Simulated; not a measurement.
What a change of settings does to a run on MgCd

The cell is COD entry 2310317, as deposited and not checked against the literature; nothing was relaxed.

First run: DFT, PBE, PAW with the program's default frozen-core files, scalar-relativistic.

Command: `dft run input.yaml --threads 1 --pin off --max-ram 4096MiB --backend cpu --events-out ev --progress --plain --runs-dir out` The run took 47 s on 1 thread of Arm Neoverse V1, with other jobs on the host, peak memory 0.53 GiB.

```yaml
crystal:
  lattice:
    - [5.0051, 0.0, 0.0]
    - [0.0, 3.2271, 0.0]
    - [0.0, 0.0, 5.277]
  atoms:
    - { symbol: Mg, position: [0.25, 0.5, 0.682] }
    - { symbol: Mg, position: [0.75, 0.5, 0.318] }
    - { symbol: Cd, position: [0.25, 0.0, 0.177] }
    - { symbol: Cd, position: [0.75, 0.0, 0.823] }
kpoints:
  mp_grid: { grid: [7, 11, 7] }
  band_path:
    path:
      - [0.0, 0.0, 0.0]
      - [0.5, 0.0, 0.0]
      - [0.5, 0.5, 0.0]
      - [0.0, 0.5, 0.0]
      - [0.0, 0.0, 0.0]
      - [0.0, 0.0, 0.5]
      - [0.5, 0.0, 0.5]
      - [0.5, 0.5, 0.5]
      - [0.0, 0.5, 0.5]
    npoints: 14
scf:
  occupations: { method: fermi_dirac, width: 0.05 }
hamiltonian:
  xc: pbe
  pseudopotentials: { kind: paw }
output:
  forces: true
  stress: true
  eigenvalues: true
  efg: { contact_densities: true }
  populations: true
  bader: true
  dos: { projected: true, de: 0.2, e_range: [-14, 8] }
  write_density: true
  write_potential: true
  elf: true
  volumetric_format: npy
```

Result: converged; pressure 0.67 GPa; largest force 0.068 eV/Å; no gap on the k mesh; 6 SCF iterations.

The input is then changed:

```diff
@@ -27,5 +27,5 @@
 hamiltonian:
   xc: pbe
-  pseudopotentials: { kind: paw }
+  pseudopotentials: { kind: nc }
 output:
   forces: true
@@ -34,9 +34,3 @@
   efg: { contact_densities: true }
   populations: true
-  bader: true
-  dos: { projected: true, de: 0.2, e_range: [-14, 8] }
-  write_density: true
-  write_potential: true
-  elf: true
-  volumetric_format: npy
```

Problem. What does the second run give?

Solution. It was refused before any iteration. The program says:
```
Error: output.efg without hamiltonian.pseudopotentials.kind: paw|paw_fr|all_electron or hamiltonian.pseudopotentials.kind: all_electron — the all-electron EFG reconstruction needs the PAW one-centre densities; drop the efg request, or set kind: paw (paw_fr under spin-orbit coupling) (under a functional that reads the kinetic-energy density, kind: paw is refused in some combinations and carries risks of its own in the rest: see hamiltonian.xc for the refusals and hamiltonian.pseudopotentials.kind for the risks, both in the input reference; kind: paw is refused beside gw.static_remainder)
```
